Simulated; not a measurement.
LuNiC2, one cell by several methods

```
Lu Ni C
1.0
     3.44770    0.00000    0.00000
     0.00000    2.22836    2.95700
     0.00000   -2.22836    2.95700
Lu Ni C
1 1 2
Direct
  0.00000 0.99823 0.99823
  0.50000 0.38891 0.38891
  0.50000 0.85307 0.54479
  0.50000 0.54479 0.85307
```

Atom numbers follow the list: Lu1, Ni2, C3, C4.

Structure from Materials Project entry mp-1001603 (possibly hypothetical), not relaxed further.

Spin polarisation is left out, and whether a magnetic state lies lower isn't shown here.

Spin–orbit coupling is left out, though it moves levels of the heavy atoms by tenths of an eV or more.

Levels of theory: DFT, PBE, PAW with the program's default frozen-core files, scalar-relativistic; DFT, PBE, all-electron LAPW, scalar-relativistic.

For PAW: a Γ-centred 10×9×9 k mesh, Fermi–Dirac smearing of 0.05 eV, cutoff 420 eV, no spin polarisation. LAPW targets a basis error of 1 meV/atom. The runs share mesh, smearing and spin set-up. Plane-wave (PAW) pressures include the program's estimate of the Pulay term.

Stress and pressure are positive in compression.

Levels count from the Fermi level.

PAW results:

```csv
quantity,PAW
pressure (GPa),4.26
stress xx (GPa),3.01
stress yy (GPa),5.12
stress zz (GPa),4.65
"force on Lu1, z (eV/Å)",0.037
"force on Ni2, z (eV/Å)",-0.059
"force on C3, y (eV/Å)",0.037
highest filled level at Y (eV),-1.183
lowest empty level at Y (eV),1.510
highest filled level at Z (eV),-0.722
lowest empty level at Z (eV),0.045
highest filled level at T (eV),-0.919
lowest empty level at T (eV),1.665
```

(1) What does LAPW (all electrons) give for the same quantities?

Results:

(1) 
| quantity | LAPW |
| --- | --- |
| pressure (GPa) | 4.23 |
| stress xx (GPa) | 3.00 |
| stress yy (GPa) | 5.04 |
| stress zz (GPa) | 4.63 |
| force on Lu1, z (eV/Å) | 0.039 |
| force on Ni2, z (eV/Å) | -0.062 |
| force on C3, y (eV/Å) | 0.044 |
| highest filled level at Y (eV) | -1.190 |
| lowest empty level at Y (eV) | 1.511 |
| highest filled level at Z (eV) | -0.711 |
| lowest empty level at Z (eV) | 0.060 |
| highest filled level at T (eV) | -0.922 |
| lowest empty level at T (eV) | 1.667 |

Cost: of two timed runs behind this (inputs of 4 atoms), the shorter took 72 s of wall time and the longer 6.2 min, on one thread (processor not recorded). Launch command: `dft run input.yaml --threads 1 --pin off --max-ram 3072MiB --backend cpu --events-out ev --progress --plain --runs-dir out`. The program was a development build.
